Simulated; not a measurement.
# Ta2Se (P4/nmm): response to moved atoms and strain

Aim: move atoms of Ta2Se (P4/nmm) or strain its cell, and read the forces, the stress and the rise in energy.

Computed with an electronic-structure code (DFT PBE, scalar-relativistic, plane waves, PAW, unless a step's input says otherwise).

2 further runs of the same task are left out: 2 that didn't finish. Runs told in other sessions of the task aren't counted.

**1. Starting point**

Symmetry: P4/nmm, No. 129, tetragonal system. The conventional cell has a = 3.392 Å, b = 3.392 Å, c = 10.536 Å, α = 90.00°, β = 90.00°, γ = 90.00°. Around Ta (site symmetry 4mm) lie 4 Se at 2.70 Å and 4 Ta at 2.90 Å. Ta (site symmetry 4mm) has 9 Ta at 2.84 to 3.15 Å and 1 Se at 2.87 Å in its first shell of neighbours. Around Se (site symmetry 4mm) lie 5 Ta at 2.70 to 2.87 Å.

Structure file:

```cif
data_structure
_symmetry_space_group_name_H-M 'P4/nmm:1'
_symmetry_Int_Tables_number 129
_cell_length_a 3.3920
_cell_length_b 3.3920
_cell_length_c 10.5363
_cell_angle_alpha 90.000
_cell_angle_beta 90.000
_cell_angle_gamma 90.000
_cell_volume 121.23
loop_
_atom_site_label
_atom_site_type_symbol
_atom_site_symmetry_multiplicity
_atom_site_Wyckoff_symbol
_atom_site_fract_x
_atom_site_fract_y
_atom_site_fract_z
_atom_site_occupancy
Ta1 Ta 2 c 0.50000 0.00000 0.77294 1
Ta2 Ta 2 c 0.50000 0.00000 0.07206 1
Se1 Se 2 c 0.50000 0.00000 0.34454 1
```

This cell comes from an earlier session at PBE: 20.204 Å³/atom at 0.00 GPa, on a 8×8×4 mesh.

The changes: atom 2 (Ta) moved 0.05 Å along y; atom 2 (Ta) moved 0.08 Å along x; strain e4 = +0.03, atoms carried along; strain e4 = +0.02, atoms carried along; all atoms moved at random (σ = 0.03 Å), cell strained at random (1 %); all atoms moved at random (σ = 0.06 Å), cell strained at random (1 %).

**2. Atom 2 (Ta) moved 0.05 Å along y**

The input, input.yaml:

```yaml
crystal:
  lattice:
    - [3.3919701164, 0.0, 0.0]
    - [0.0, 3.3919701164, 0.0]
    - [0.0, 0.0, 10.5363222959]
  atoms:
    - { symbol: Ta, position: [0.5, 0.0, 0.7729447689], spin: 0.05 }
    - { symbol: Ta, position: [0.0, 0.5147406959, 0.2270552311], spin: 0.05 }
    - { symbol: Ta, position: [0.5, 0.0, 0.0720615927], spin: 0.05 }
    - { symbol: Ta, position: [0.0, 0.5, 0.9279384073], spin: 0.05 }
    - { symbol: Se, position: [0.5, 0.0, 0.3445440943] }
    - { symbol: Se, position: [0.0, 0.5, 0.6554559057] }
basis:
  ecutwfc: 420
  ecutrho_ratio: 4
kpoints:
  mp_grid: { grid: [8, 8, 4] }
hamiltonian:
  xc: pbe
scf:
  occupations: { method: gaussian, width: 0.05 }
  lower_state_search: "off"
output:
  forces: true
  stress: true
  eigenvalues: true
  populations: true
  write_density: true
  write_potential: true
  elf: true
  volumetric_format: npy
magnetization:
  spin_polarized: true
checkpoint:
  read: start.run
  write: ck
  compress: false
  write_wavefunctions: false
  write_every: 100000
```

start.run holds the converged state of the cell before the atoms were moved.

Started as:

```sh
dft run input.yaml --threads 4 --pin off --max-ram 7168MiB --backend cpu --events-out ev --progress --plain --runs-dir out
```

The program printed, cut to the lines that bear on the results:

```text
Warning: checkpoint.read: the run can stay near the saved state's solution: 1 site(s) moved relative to the saved geometry (max |Δs| = 1.474e-2 fractional); the SCF starts from the saved state under `checkpoint.density_extrapolation: transplant`, in force with no word given. A run without [...]
Warning: RAYON_NUM_THREADS=4 ignored (pool sized by the plan → 4); use --threads N
[...]
Pseudopotentials: kind: paw
Pseudopotential: Ta, paw, valence charge 13, recommended cutoff 420 eV (normal), Ta.paw
Pseudopotential: Se, paw, valence charge 16, recommended cutoff 420 eV (normal), Se.paw
Functional definition: PBE
[...]
Crystal: 6 atoms, lattice volume = 121.225 Å³
Basis set: ecut = 420 eV, 2383 PW (Γ), exchange–correlation on 48×48×144 points (8 copies of the dense FFT grid, shifted against one another)
Bands: 51, of which v1, the nominal top of the filled ones, is band 42 counted from 1 (41 counted from 0)
Symmetry: 2 space group operations
Space group: Pm (ITA 6), of the structure as read, at distance tolerance 4.9e-5 Å
Magnetic group: BNS 6.18 (UNI 25), of the structure as read, at distance tolerance 4.9e-5 Å
k-points: 90 of 256 (time reversal used)
[...]
Starting moments: Σ|m| = 0.2 μB on 4 of 6 sites; this step starts from the density that it was given
[...]
SCF iter   1: F=—  HF=-50669.870431 eV  |F-HF|=—  |Δ(HF+E_count)|=         —  Δρ=1.59e-3 (↑1.54e-3 ↓1.59e-3)  dr2=1.33e-2  dr2_m=4.33e-6  M=-0.000 μB ∫|m|=0.001 μB  β_m=0.30  ethr=1.58e-5  ⟨swp⟩=2.2  Hψ=47416  notcnv=0
[...]
spin=Collinear: Kerker preconditioning applied to the charge; magnetization (m = ρ↑ − ρ↓) channel mixes plain (no charge-response kernel on spin).
[...]
WARN: the starting moments were not kept: the SCF closed with an absolute magnetisation of 4.2e-6 μB, where they sum to 0.2 μB in size (4 sites). That is at most 0.1 of that sum. Measured as dr2_m measures the in/out step, that magnetisation stands 1.0e-12 eV from none, at or under the [...]
SCF converged after 7 iterations
Magnetization: -0.0000 μB (42.0000 up, 42.0000 down)
Absolute magnetization: 0.0000 μB (∫|ρ↑−ρ↓|, with the PAW one-centre terms)
Spin contamination: 0.0000 ħ² per cell (⟨S²⟩ above its minimum at these occupations)
Per-site moments (μB) at R_I (Å): [(-9.294871060463751e-7, 1.1133777982291313), (-1.1332563785037106e-6, 1.1005349910227666), (3.900175361885316e-8, 1.1709958084712435), (1.1249164016069358e-7, 1.1709958084712435), (5.411310512031852e-8, 1.1005349910227666), (2.6347170170662434e-8, [...]
Free energy (F): -50669.866588 eV
[...]
E sigma→0 (E₀):  -50669.863686 eV
Entropy (-TS):   -0.005804 eV (-0.967 meV/atom)
Fermi energy:    15.373924 eV
[...]
--- Forces (eV/Å), atoms counted from 1 ---
  atom   1  Ta     0.00000000     0.07147957     0.00487065
  atom   2  Ta     0.00000000    -0.32340924    -0.01691099
  atom   3  Ta     0.00000000     0.10722848     0.01467469
  atom   4  Ta     0.00000000    -0.04089098    -0.01515777
  atom   5  Se     0.00000000     0.23456769     0.01331921
  atom   6  Se     0.00000000    -0.04891675    -0.00094651
[...]
--- Stress (GPa, compression-positive) ---
        0.071332       0.000000       0.000000
        0.000000       0.077854       0.255397
        0.000000       0.255396       0.039753
  P = ⅓ Tr σ = 0.0630 GPa (0.630 kbar)
--- Band table (eV; the first three rows and the last of 180) ---
[...]
--- Löwdin populations: 6 sites ---
  site symbol       q [e]    m [muB]
     0     Ta     12.7204    -0.0000
     1     Ta     12.7203    -0.0000
     2     Ta     12.8484     0.0000
     3     Ta     12.8475     0.0000
     4     Se     16.1833     0.0000
     5     Se     16.1834     0.0000
  spilling = 0.005914 (of n_electrons = 84.000000)
```

It took 26 s on 4 threads of Arm Neoverse V2, shared host; peak memory 0.94 GiB.

Read off: volume 20.204 Å³/atom, pressure 0.06 GPa, a metal on this mesh, no moment left.

Forces on the atoms, as numbers:

| atom | x (eV/Å) | y (eV/Å) | z (eV/Å) |
| --- | --- | --- | --- |
| Ta1 | 0.000 | 0.071 | 0.005 |
| Ta2 | 0.000 | -0.323 | -0.017 |
| Ta3 | 0.000 | 0.107 | 0.015 |
| Ta4 | 0.000 | -0.041 | -0.015 |
| Se5 | 0.000 | 0.235 | 0.013 |
| Se6 | 0.000 | -0.049 | -0.001 |

Density in a lattice plane of the grid's cell (edges 3.39 and 10.54 Å, at 0.000 of the third edge), which holds Ta and Se.

Ten even steps from '0' (0.02 e/Å³) to '9' (36.75 e/Å³):
```
00000000
00000000
00000000
00011100
00011100
00000000
00000000
00000000
00000000
00000000
00000000
00000000
00029200
00001000
00000000
00000000
00000000
00011100
00011100
00000000
```
Columns run along the first of these edges and rows up along the second, over one cell in 8 and 20 even steps from the bottom left corner. Atoms in the plane (fractional): Ta at (0.50, 0.77), Ta at (0.50, 0.07), Se at (0.50, 0.34).

ELF in the same plane.

Ten even steps from '0' (0.01) to '9' (0.83):
```
55532355
56654566
75345435
63474743
31572751
21157511
11111111
00100010
00000000
00023200
01799971
04998994
16961696
25875785
34677764
65422245
75245425
52484842
52472742
64256524
```
Columns run along the first of these edges and rows up along the second, over one cell in 8 and 20 even steps from the bottom left corner. Atoms in the plane (fractional): Ta at (0.50, 0.77), Ta at (0.50, 0.07), Se at (0.50, 0.34).

Both are smooth fields of the valence electrons: close to the nuclei they are not physical.

The highest ELF values outside the cores: 0.85 beside Se, off the lines to its neighbours, 0.9 Å from Se; 0.61 between the atoms, 1.8 Å from Ta.

**3. Atom 2 (Ta) moved 0.08 Å along x**

input.yaml: that of step 2 with these lines changed.

```diff
@@ -7,3 +7,3 @@
     - { symbol: Ta, position: [0.5, 0.0, 0.7729447689], spin: 0.05 }
-    - { symbol: Ta, position: [0.0, 0.5147406959, 0.2270552311], spin: 0.05 }
+    - { symbol: Ta, position: [0.0235851134, 0.5, 0.2270552311], spin: 0.05 }
     - { symbol: Ta, position: [0.5, 0.0, 0.0720615927], spin: 0.05 }
@@ -27,6 +27,2 @@
   populations: true
-  write_density: true
-  write_potential: true
-  elf: true
-  volumetric_format: npy
 magnetization:
```

start.run holds the converged state of the cell before the atoms were moved.

Started as:

```sh
dft run input.yaml --threads 4 --pin off --max-ram 7168MiB --backend cpu --events-out ev --progress --plain --runs-dir out
```

The program printed, cut to the lines that bear on the results:

```text
Warning: checkpoint.read: the run can stay near the saved state's solution: 1 site(s) moved relative to the saved geometry (max |Δs| = 2.359e-2 fractional); the SCF starts from the saved state under `checkpoint.density_extrapolation: transplant`, in force with no word given. A run without [...]
Warning: RAYON_NUM_THREADS=4 ignored (pool sized by the plan → 4); use --threads N
[...]
[... 4 set-up lines as earlier in the session ...]
[...]
Crystal: 6 atoms, lattice volume = 121.225 Å³
Basis set: ecut = 420 eV, 2383 PW (Γ), exchange–correlation on 48×48×144 points (8 copies of the dense FFT grid, shifted against one another)
Bands: 51, of which v1, the nominal top of the filled ones, is band 42 counted from 1 (41 counted from 0)
[... 2 set-up lines as earlier in the session ...]
Magnetic group: BNS 6.18 (UNI 25), of the structure as read, at distance tolerance 4.9e-5 Å
k-points: 90 of 256 (time reversal used)
[...]
WARN: the starting moments were not kept: the SCF closed with an absolute magnetisation of 5.8e-6 μB, where they sum to 0.2 μB in size (4 sites). That is at most 0.1 of that sum. Measured as dr2_m measures the in/out step, that magnetisation stands 1.9e-12 eV from none, at or under the [...]
Free energy (F): -50669.853764 eV
[...]
E sigma→0 (E₀):  -50669.850823 eV
Entropy (-TS):   -0.005882 eV (-0.980 meV/atom)
Fermi energy:    15.373041 eV
[...]
--- Forces (eV/Å), atoms counted from 1 ---
  atom   1  Ta     0.10379992     0.00000000     0.01047989
  atom   2  Ta    -0.53414400     0.00000000    -0.04160083
  atom   3  Ta     0.18100201     0.00000000     0.03498001
  atom   4  Ta    -0.06000428     0.00000000    -0.03684579
  atom   5  Se     0.38203412     0.00000000     0.03549116
  atom   6  Se    -0.07271504     0.00000000    -0.00257534
[...]
--- Stress (GPa, compression-positive) ---
        0.176899       0.000000       0.400346
        0.000000       0.182132       0.000000
        0.400346       0.000000       0.110611
  P = ⅓ Tr σ = 0.1565 GPa (1.565 kbar)
--- Band table (eV; the first three rows and the last of 180) ---
[...]
--- Löwdin populations: 6 sites ---
  site symbol       q [e]    m [muB]
     0     Ta     12.7206    -0.0000
     1     Ta     12.7205    -0.0000
     2     Ta     12.8491     0.0000
     3     Ta     12.8470     0.0000
     4     Se     16.1829     0.0000
     5     Se     16.1833     0.0000
  spilling = 0.005912 (of n_electrons = 84.000000)
```

Run time: 28 s. Hardware: 4 threads of Arm Neoverse V2, shared host; peak memory 0.95 GiB.

Read off: volume 20.204 Å³/atom, pressure 0.16 GPa, no gap, no moment left.

Forces on the atoms, as numbers:

| atom | x (eV/Å) | y (eV/Å) | z (eV/Å) |
| --- | --- | --- | --- |
| Ta1 | 0.104 | 0.000 | 0.010 |
| Ta2 | -0.534 | 0.000 | -0.042 |
| Ta3 | 0.181 | 0.000 | 0.035 |
| Ta4 | -0.060 | 0.000 | -0.037 |
| Se5 | 0.382 | 0.000 | 0.035 |
| Se6 | -0.073 | 0.000 | -0.003 |

**4. Strain e4 = +0.03, atoms carried along**

The input, input.yaml:

```yaml
crystal:
  lattice:
    - [3.3919701164, 0.0, 0.0]
    - [0.0, 3.3919701164, 0.0508795517]
    - [0.0, 0.1580448344, 10.5363222959]
  atoms:
    - { symbol: Ta, position: [0.5, 0.0, 0.7729447689], spin: 0.05 }
    - { symbol: Ta, position: [0.0, 0.5, 0.2270552311], spin: 0.05 }
    - { symbol: Ta, position: [0.5, 0.0, 0.0720615927], spin: 0.05 }
    - { symbol: Ta, position: [0.0, 0.5, 0.9279384073], spin: 0.05 }
    - { symbol: Se, position: [0.5, 0.0, 0.3445440943] }
    - { symbol: Se, position: [0.0, 0.5, 0.6554559057] }
basis:
  ecutwfc: 420
  ecutrho_ratio: 4
kpoints:
  mp_grid: { grid: [8, 8, 4] }
hamiltonian:
  xc: pbe
scf:
  occupations: { method: gaussian, width: 0.05 }
output:
  forces: true
  stress: true
  eigenvalues: true
  populations: true
magnetization:
  spin_polarized: true
```

Started as:

```sh
dft run input.yaml --threads 4 --pin off --max-ram 7168MiB --backend cpu --events-out ev --progress --plain --runs-dir out
```

The program printed, cut to the lines that bear on the results:

```text
Warning: RAYON_NUM_THREADS=4 ignored (pool sized by the plan → 4); use --threads N
[...]
[... 4 set-up lines as earlier in the session ...]
[...]
Crystal: 6 atoms, lattice volume = 121.198 Å³
Basis set: ecut = 420 eV, 2371 PW (Γ), exchange–correlation on 48×48×144 points (8 copies of the dense FFT grid, shifted against one another)
Bands: 51, of which v1, the nominal top of the filled ones, is band 42 counted from 1 (41 counted from 0)
Symmetry: 4 space group operations
Space group: P21/m (ITA 11), of the structure as read, at distance tolerance 4.9e-5 Å
Magnetic group: BNS 11.50 (UNI 57), of the structure as read, at distance tolerance 4.9e-5 Å
k-points: 90 of 256
[...]
Starting moments: Σ|m| = 0.2 μB on 4 of 6 sites
[...]
WARN: the starting moments were not kept: the SCF closed with an absolute magnetisation of 1.1e-5 μB, where they sum to 0.2 μB in size (4 sites). That is at most 0.1 of that sum. Measured as dr2_m measures the in/out step, that magnetisation stands 7.6e-12 eV from none, at or under the [...]
Free energy (F): -50669.858276 eV
[...]
E sigma→0 (E₀):  -50669.855478 eV
Entropy (-TS):   -0.005596 eV (-0.933 meV/atom)
Fermi energy:    15.376567 eV
[...]
--- Forces (eV/Å), atoms counted from 1 ---
  atom   1  Ta     0.00000000    -0.10878537     0.00806925
  atom   2  Ta    -0.00000000     0.10878537    -0.00806925
  atom   3  Ta    -0.00000000    -0.04919395     0.00912418
  atom   4  Ta     0.00000000     0.04919395    -0.00912418
  atom   5  Se     0.00000000    -0.20685955     0.01305689
  atom   6  Se    -0.00000000     0.20685955    -0.01305689
[...]
--- Stress (GPa, compression-positive) ---
        0.144338      -0.000000      -0.000000
       -0.000000       0.098223      -1.473542
       -0.000000      -1.473542       0.091874
  P = ⅓ Tr σ = 0.1115 GPa (1.115 kbar)
--- Band table (eV; the first three rows and the last of 180) ---
[...]
--- Löwdin populations: 6 sites ---
  site symbol       q [e]    m [muB]
     0     Ta     12.7200    -0.0000
     1     Ta     12.7200    -0.0000
     2     Ta     12.8484     0.0000
     3     Ta     12.8484     0.0000
     4     Se     16.1833     0.0000
     5     Se     16.1833     0.0000
  spilling = 0.005914 (of n_electrons = 84.000000)
```

It took 22 s on 4 threads of Arm Neoverse V2, shared host; peak memory 0.97 GiB.

Read off: volume 20.200 Å³/atom, pressure 0.11 GPa, no gap, no moment left.

Forces on the atoms, as numbers:

| atom | x (eV/Å) | y (eV/Å) | z (eV/Å) |
| --- | --- | --- | --- |
| Ta1 | 0.000 | -0.109 | 0.008 |
| Ta2 | 0.000 | 0.109 | -0.008 |
| Ta3 | 0.000 | -0.049 | 0.009 |
| Ta4 | 0.000 | 0.049 | -0.009 |
| Se5 | 0.000 | -0.207 | 0.013 |
| Se6 | 0.000 | 0.207 | -0.013 |

**5. Strain e4 = +0.02, atoms carried along**

input.yaml: that of step 4 with these lines changed.

```diff
@@ -3,4 +3,4 @@
     - [3.3919701164, 0.0, 0.0]
-    - [0.0, 3.3919701164, 0.0508795517]
-    - [0.0, 0.1580448344, 10.5363222959]
+    - [0.0, 3.3919701164, 0.0339197012]
+    - [0.0, 0.105363223, 10.5363222959]
   atoms:
```

Started as:

```sh
dft run input.yaml --threads 4 --pin off --max-ram 7168MiB --backend cpu --events-out ev --progress --plain --runs-dir out
```

The program printed, cut to the lines that bear on the results:

```text
Warning: RAYON_NUM_THREADS=4 ignored (pool sized by the plan → 4); use --threads N
[...]
[... 4 set-up lines as earlier in the session ...]
[...]
Crystal: 6 atoms, lattice volume = 121.213 Å³
Basis set: ecut = 420 eV, 2375 PW (Γ), exchange–correlation on 48×48×144 points (8 copies of the dense FFT grid, shifted against one another)
Bands: 51, of which v1, the nominal top of the filled ones, is band 42 counted from 1 (41 counted from 0)
[... 2 set-up lines as earlier in the session ...]
Magnetic group: BNS 11.50 (UNI 57), of the structure as read, at distance tolerance 4.9e-5 Å
k-points: 90 of 256
[...]
Starting moments: Σ|m| = 0.2 μB on 4 of 6 sites
[...]
WARN: the starting moments were not kept: the SCF closed with an absolute magnetisation of 5.5e-6 μB, where they sum to 0.2 μB in size (4 sites). That is at most 0.1 of that sum. Measured as dr2_m measures the in/out step, that magnetisation stands 1.6e-12 eV from none, at or under the [...]
Free energy (F): -50669.867451 eV
[...]
E sigma→0 (E₀):  -50669.864600 eV
Entropy (-TS):   -0.005703 eV (-0.950 meV/atom)
Fermi energy:    15.375451 eV
[...]
--- Forces (eV/Å), atoms counted from 1 ---
  atom   1  Ta     0.00000000    -0.07519697     0.00326122
  atom   2  Ta     0.00000000     0.07519697    -0.00326122
  atom   3  Ta     0.00000000    -0.03036793     0.00443478
  atom   4  Ta     0.00000000     0.03036793    -0.00443478
  atom   5  Se     0.00000000    -0.13719499     0.00592851
  atom   6  Se     0.00000000     0.13719499    -0.00592851
[...]
--- Stress (GPa, compression-positive) ---
        0.065559       0.000000      -0.000000
        0.000000       0.041867      -0.954944
       -0.000000      -0.954944       0.047047
  P = ⅓ Tr σ = 0.0515 GPa (0.515 kbar)
--- Band table (eV; the first three rows and the last of 180) ---
[...]
--- Löwdin populations: 6 sites ---
  site symbol       q [e]    m [muB]
     0     Ta     12.7200    -0.0000
     1     Ta     12.7200    -0.0000
     2     Ta     12.8481     0.0000
     3     Ta     12.8481     0.0000
     4     Se     16.1834     0.0000
     5     Se     16.1834     0.0000
  spilling = 0.005915 (of n_electrons = 84.000000)
```

Wall time 23 s (4 threads of Arm Neoverse V2, shared host); peak memory 0.98 GiB.

Result: volume 20.202 Å³/atom, pressure 0.05 GPa, metallic, no moment left.

Forces on the atoms, as numbers:

| atom | x (eV/Å) | y (eV/Å) | z (eV/Å) |
| --- | --- | --- | --- |
| Ta1 | 0.000 | -0.075 | 0.003 |
| Ta2 | 0.000 | 0.075 | -0.003 |
| Ta3 | 0.000 | -0.030 | 0.004 |
| Ta4 | 0.000 | 0.030 | -0.004 |
| Se5 | 0.000 | -0.137 | 0.006 |
| Se6 | 0.000 | 0.137 | -0.006 |

[end of part 1 of 2]
